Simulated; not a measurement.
# TiRh: energy and pressure over a range of volumes, part 2 of 2

Aim: scale the cell of TiRh up and down at fixed shape and fractional positions, and get the equilibrium volume and bulk modulus with LAPW, PAW and all-electron datasets made for the crystal.

DFT r²SCAN; a Materials Project cell. «Crystal datasets» are all-electron PAW datasets made for this crystal. Earlier steps stand in the parts before.

**7. Volume × 1.02, LAPW**

input.yaml

```yaml
crystal:
  lattice:
    - [2.9600835649, 0.0, 0.0]
    - [0.0, 2.9600835649, 0.0]
    - [0.0, 0.0, 3.4335612427]
  atoms:
    - { symbol: Ti, position: [0.5, 0.5, 0.5] }
    - { symbol: Rh, position: [0.0, 0.0, 0.0] }
kpoints:
  mp_grid: { grid: [14, 14, 12] }
scf:
  occupations: { method: fermi_dirac, width: 0.05 }
hamiltonian:
  xc: r2scan
  pseudopotentials: { kind: all_electron, lapw: { basis_error: 0.00025 } }
output:
  forces: true
  stress: true
  eigenvalues: true
```

The log of the run (excerpt; [...] marks lines left out):

```text
LAPW: plane waves up to 8.896 Å⁻¹, error target 2.5e-4 eV per atom; small_component_spin mean_spin; Ti in spheres of 1.330 Å, 12 of its electrons in bands, Dirac shells []; Rh in spheres of 1.377 Å, 27 of its electrons in bands, Dirac shells []
[...]
Pseudopotentials: kind: all_electron
Pseudopotential: Ti, LAPW, valence charge 12, Koelling and Harmon's equation, gaussian nucleus
Pseudopotential: Rh, LAPW, valence charge 27, Koelling and Harmon's equation, gaussian nucleus
Functional definition: r2SCAN
[...]
Crystal: 2 atoms, lattice volume = 30.085 Å³
Basis set: ecut = 301.491784453406 eV, 361 PW (Γ), exchange–correlation at level 3
Bands: 24, of which v1, the nominal top of the filled ones, is band 20 counted from 1 (19 counted from 0)
Symmetry: 16 space group operations
Space group: P4/mmm (ITA 123), of the structure as read, at distance tolerance 3.1e-5 Å
k-points: 252 of 2352
[...]
the basis was enlarged: its passes take 7.6 MiB over the memory plan, 1 of 1 planned eigensolver slots
[...]
SCF iter  11: F=-153446.108620 eV  HF=-153446.108620 eV  |F-HF|=4.39e-8  |Δ(HF+E_count)|=   5.10e-8  Δρ=6.08e-6  dr2=2.04e-8  dr2_τ=3.39e-8  ethr=6.35e-10  ⟨swp⟩=2.5  Hψ=18369  notcnv=0
[...]
SCF converged after 11 iterations
Free energy (F): -153446.108620 eV
[...]
E sigma→0 (E₀):  -153446.097331 eV
Entropy (-TS):   -0.022576 eV (-11.288 meV/atom)
Fermi energy:    19.501231 eV
[...]
--- Forces (eV/Å), atoms counted from 1 ---
  atom   1  Ti     0.00000000     0.00000000     0.00000000
  atom   2  Rh     0.00000000     0.00000000     0.00000000
[...]
--- Stress (GPa, compression-positive) ---
       -3.925327      -0.000000       0.000000
       -0.000000      -3.925327      -0.000000
        0.000000      -0.000000      -4.971384
  P = ⅓ Tr σ = -4.2740 GPa (-42.740 kbar)
--- Band table (eV; the first three rows and the last of 252) ---
[... band rows left out ...]
[...]
```

Wall time 93 s (1 thread, shared host).

Read from it: pressure -4.27 GPa; no gap.

**8. Volume × 1.02, PAW**

input.yaml: that of step 7 with these lines changed.

```diff
@@ -14,3 +14,3 @@
   xc: r2scan
-  pseudopotentials: { kind: all_electron, lapw: { basis_error: 0.00025 } }
+  pseudopotentials: { kind: paw }
 output:
@@ -19 +19,2 @@
   eigenvalues: true
+  efg: { contact_densities: true }
```

The log of the run (excerpt; [...] marks lines left out):

```text
Rh: output.efg is read without spin–orbit coupling, which moves field gradients at and beside such atoms by some per cent and up to a factor of two; PAW files take it under magnetization.noncollinear and magnetization.spin_orbit
[...]
[... 4 set-up lines as earlier in the session ...]
[...]
Crystal: 2 atoms, lattice volume = 30.085 Å³
Basis set: ecut = 500 eV, 797 PW (Γ), exchange–correlation on 96×96×108 points (64 copies of the dense FFT grid, shifted against one another)
Bands: 19, of which v1, the nominal top of the filled ones, is band 15 counted from 1 (14 counted from 0)
[... 2 set-up lines as earlier in the session ...]
[...]
  atom   1  Ti     0.00000000    -0.00000000    -0.00000000
  atom   2  Rh    -0.00000000     0.00000000     0.00000000
[...]
--- Stress (GPa, compression-positive) ---
       -3.939396      -0.000000       0.000000
       -0.000000      -3.939396      -0.000000
        0.000000      -0.000000      -4.967765
  P = ⅓ Tr σ = -4.2822 GPa (-42.822 kbar)
--- PAW observables at the nuclei: V_zz in 10²¹ V/m², potentials from the cell's mean, atoms counted from 1 ---
  atom   1  Ti V_zz =    -0.426359   η = 0.0000   by run symmetry: allowed
            electrostatic potential = -2535.451204 V   contact ρ = 56727.999840 e/Å³
  atom   2  Rh V_zz =    +2.507454   η = 0.0000   by run symmetry: allowed
            electrostatic potential = -7024.241753 V   contact ρ = 789362.513150 e/Å³
--- Band table (eV; the first three rows and the last of 252) ---
  k-point 0: bands = ["-62.8548", "-41.6497", "-29.9249", "-29.8762", "-29.8762", "-16.7815", "-16.6609", "-16.6609", "10.4844", "12.8856", "13.0886", "15.7345", "15.7345", "16.5765", "18.5256", "19.6687", "20.9251", "20.9986", "20.9986"]
[...]
```

Wall time 28 s (1 thread, shared host).

Result: pressure -4.28 GPa; no gap; Vzz Ti1 -0.43 (η = 0.00), Rh2 2.51 (η = 0.00) (10²¹ V/m²).

**9. Volume × 1.04, LAPW**

input.yaml

```yaml
crystal:
  lattice:
    - [2.9793054253, 0.0, 0.0]
    - [0.0, 2.9793054253, 0.0]
    - [0.0, 0.0, 3.4558577197]
  atoms:
    - { symbol: Ti, position: [0.5, 0.5, 0.5] }
    - { symbol: Rh, position: [0.0, 0.0, 0.0] }
kpoints:
  mp_grid: { grid: [14, 14, 12] }
scf:
  occupations: { method: fermi_dirac, width: 0.05 }
hamiltonian:
  xc: r2scan
  pseudopotentials: { kind: all_electron, lapw: { basis_error: 0.00025 } }
output:
  forces: true
  stress: true
  eigenvalues: true
```

The log of the run (excerpt; [...] marks lines left out):

```text
LAPW: plane waves up to 8.835 Å⁻¹, error target 2.5e-4 eV per atom; small_component_spin mean_spin; Ti in spheres of 1.339 Å, 12 of its electrons in bands, Dirac shells []; Rh in spheres of 1.386 Å, 27 of its electrons in bands, Dirac shells []
[...]
[... 4 set-up lines as earlier in the session ...]
[...]
Crystal: 2 atoms, lattice volume = 30.675 Å³
Basis set: ecut = 297.38121082289183 eV, 361 PW (Γ), exchange–correlation at level 3
Bands: 24, of which v1, the nominal top of the filled ones, is band 20 counted from 1 (19 counted from 0)
[... 2 set-up lines as earlier in the session ...]
k-points: 252 of 2352
[...]
the basis was enlarged: its passes take 7.8 MiB over the memory plan, 1 of 1 planned eigensolver slots
[...]
SCF iter  11: F=-153446.086392 eV  HF=-153446.086392 eV  |F-HF|=3.34e-8  |Δ(HF+E_count)|=   6.73e-8  Δρ=5.46e-6  dr2=1.59e-8  dr2_τ=4.92e-8  ethr=5.98e-10  ⟨swp⟩=2.7  Hψ=18442  notcnv=0
[...]
SCF converged after 11 iterations
Free energy (F): -153446.086392 eV
[...]
E sigma→0 (E₀):  -153446.074957 eV
Entropy (-TS):   -0.022871 eV (-11.435 meV/atom)
Fermi energy:    19.047651 eV
[...]
--- Forces (eV/Å), atoms counted from 1 ---
  atom   1  Ti    -0.00000000     0.00000000     0.00000000
  atom   2  Rh     0.00000000    -0.00000000     0.00000000
[...]
--- Stress (GPa, compression-positive) ---
       -7.395114       0.000000       0.000000
        0.000000      -7.395114       0.000000
        0.000000       0.000000      -8.425709
  P = ⅓ Tr σ = -7.7386 GPa (-77.386 kbar)
--- Band table (eV; the first three rows and the last of 252) ---
[... band rows left out ...]
[...]
```

Wall time 93 s (1 thread, shared host).

Read from it: pressure -7.74 GPa; no gap.

**10. Volume × 1.04, PAW**

input.yaml: that of step 9 with these lines changed.

```diff
@@ -14,3 +14,3 @@
   xc: r2scan
-  pseudopotentials: { kind: all_electron, lapw: { basis_error: 0.00025 } }
+  pseudopotentials: { kind: paw }
 output:
@@ -19 +19,2 @@
   eigenvalues: true
+  efg: { contact_densities: true }
```

The log of the run (excerpt; [...] marks lines left out):

```text
Rh: output.efg is read without spin–orbit coupling, which moves field gradients at and beside such atoms by some per cent and up to a factor of two; PAW files take it under magnetization.noncollinear and magnetization.spin_orbit
[...]
[... 4 set-up lines as earlier in the session ...]
[...]
Crystal: 2 atoms, lattice volume = 30.675 Å³
Basis set: ecut = 500 eV, 797 PW (Γ), exchange–correlation on 96×96×108 points (64 copies of the dense FFT grid, shifted against one another)
Bands: 19, of which v1, the nominal top of the filled ones, is band 15 counted from 1 (14 counted from 0)
[... 2 set-up lines as earlier in the session ...]
[...]
  atom   1  Ti     0.00000000     0.00000000     0.00000000
  atom   2  Rh     0.00000000     0.00000000     0.00000000
[...]
--- Stress (GPa, compression-positive) ---
       -7.408427       0.000000       0.000000
        0.000000      -7.408427       0.000000
        0.000000       0.000000      -8.420966
  P = ⅓ Tr σ = -7.7459 GPa (-77.459 kbar)
--- PAW observables at the nuclei: V_zz in 10²¹ V/m², potentials from the cell's mean, atoms counted from 1 ---
  atom   1  Ti V_zz =    -0.392128   η = 0.0000   by run symmetry: allowed
            electrostatic potential = -2534.921808 V   contact ρ = 56727.741732 e/Å³
  atom   2  Rh V_zz =    +2.179730   η = 0.0000   by run symmetry: allowed
            electrostatic potential = -7023.809840 V   contact ρ = 789360.557116 e/Å³
--- Band table (eV; the first three rows and the last of 252) ---
  k-point 0: bands = ["-63.2356", "-42.1170", "-30.3012", "-30.2595", "-30.2595", "-17.2455", "-17.1325", "-17.1325", "10.1461", "12.6010", "12.7984", "15.3655", "15.3655", "16.1817", "18.0959", "19.2056", "20.4238", "20.4933", "20.4933"]
[...]
```

Run time: 22 s. Hardware: 1 thread, shared host.

Read from it: pressure -7.75 GPa; no gap; Vzz Ti1 -0.39 (η = 0.00), Rh2 2.18 (η = 0.00) (10²¹ V/m²).

**11. Volume × 1.04, crystal datasets**

input.yaml: that of step 10 with these lines changed.

```diff
@@ -14,3 +14,3 @@
   xc: r2scan
-  pseudopotentials: { kind: paw }
+  pseudopotentials: { kind: all_electron, datasets: crystal }
 output:
```

The log of the run (excerpt; [...] marks lines left out):

```text
[...]
band count auto-derived: 21 (N_el = 29.0; filled up to band 15; 19 by the electrons, moments and atoms)
Rh: output.efg is read without spin–orbit coupling, which moves field gradients at and beside such atoms by some per cent and up to a factor of two; PAW files take it under magnetization.noncollinear and magnetization.spin_orbit
[...]
[... 1 set-up line as earlier in the session ...]
Pseudopotential: Ti, paw, valence charge 12, recommended cutoff 260 eV (normal), Koelling and Harmon's equation, gaussian nucleus
Pseudopotential: Rh, paw, valence charge 17, recommended cutoff 260 eV (normal), Koelling and Harmon's equation, gaussian nucleus
[... 1 set-up line as earlier in the session ...]
[...]
Crystal: 2 atoms, lattice volume = 30.675 Å³
Basis set: ecut = 260 eV, 277 PW (Γ), exchange–correlation on 72×72×75 points (27 copies of the dense FFT grid, shifted against one another)
[...]
  atom   1  Ti     0.00000000     0.00000000     0.00000000
  atom   2  Rh    -0.00000000     0.00000000     0.00000000
[...]
--- Stress (GPa, compression-positive) ---
       -7.426845       0.000000       0.000000
        0.000000      -7.426845       0.000000
        0.000000       0.000000      -8.445372
  P = ⅓ Tr σ = -7.7664 GPa (-77.664 kbar)
--- PAW observables at the nuclei: V_zz in 10²¹ V/m², potentials from the cell's mean, atoms counted from 1 ---
  atom   1  Ti V_zz =    -0.363623   η = 0.0000   by run symmetry: allowed
            electrostatic potential = -2535.512140 V   contact ρ = 56750.492737 e/Å³
  atom   2  Rh V_zz =    +2.374203   η = 0.0000   by run symmetry: allowed
            electrostatic potential = -7024.542352 V   contact ρ = 788652.472331 e/Å³
--- Band table (eV; the first three rows and the last of 252) ---
  k-point 0: bands = ["-62.0336", "-40.9186", "-29.0931", "-29.0510", "-29.0510", "-16.0428", "-15.9305", "-15.9305", "11.3575", "13.8141", "14.0111", "16.5788", "16.5788", "17.3952", "19.3094", "20.4184", "21.6346", "21.7043", "21.7043"]
[...]
```

Wall time 60 s (1 thread, shared host).

Result: pressure -7.77 GPa; no gap; Vzz Ti1 -0.36 (η = 0.00), Rh2 2.37 (η = 0.00) (10²¹ V/m²).

**12. All volumes together**

The rows at scale 1 come from earlier runs of the unscaled cell with the same settings.

```
          method  volume (Å³/atom)  F above the lowest (meV/atom)  pressure (GPa)  Vzz Ti1 (10²¹ V/m²)  Vzz Rh2 (10²¹ V/m²)
            LAPW            14.158                           14.6            8.65                    –                    –
            LAPW            14.453                            3.1            3.88                    –                    –
            LAPW            14.748                            0.0           -0.42                    –                    –
            LAPW            15.043                            4.4           -4.27                    –                    –
            LAPW            15.338                           15.5           -7.74                    –                    –
             PAW            14.158                           14.5            8.65                -0.57                 3.79
             PAW            14.453                            3.1            3.87                -0.52                 3.32
             PAW            14.748                            0.0           -0.43                -0.49                 2.89
             PAW            15.043                            4.4           -4.28                -0.43                 2.51
             PAW            15.338                           15.5           -7.75                -0.39                 2.18
crystal datasets            14.158                              –            8.63                -0.54                 4.00
crystal datasets            14.748                              –           -0.44                -0.45                 3.10
crystal datasets            15.338                              –           -7.77                -0.36                 2.37
```

**13. Summary of results**

The summary covers parts 1 to 2.

| quantity | value |
| --- | --- |
| equilibrium volume (LAPW) | 14.718 Å³/atom |
| bulk modulus (LAPW) | 205 GPa |
| its pressure derivative (LAPW) | 4.3 |
| equilibrium volume (PAW) | 14.717 Å³/atom |
| bulk modulus (PAW) | 205 GPa |
| its pressure derivative (PAW) | 4.3 |

In words: By LAPW, the pressure vanishes at 14.72 Å³/atom (-0.2 % from the starting cell) and the bulk modulus there is 205 GPa (Birch-Murnaghan, third order). Shape and positions are held, so a fully relaxed modulus can be lower. PAW's volume lies less than 0.01 % and its modulus less than 0.1 % from LAPW's. No thermal or zero-point expansion is included.
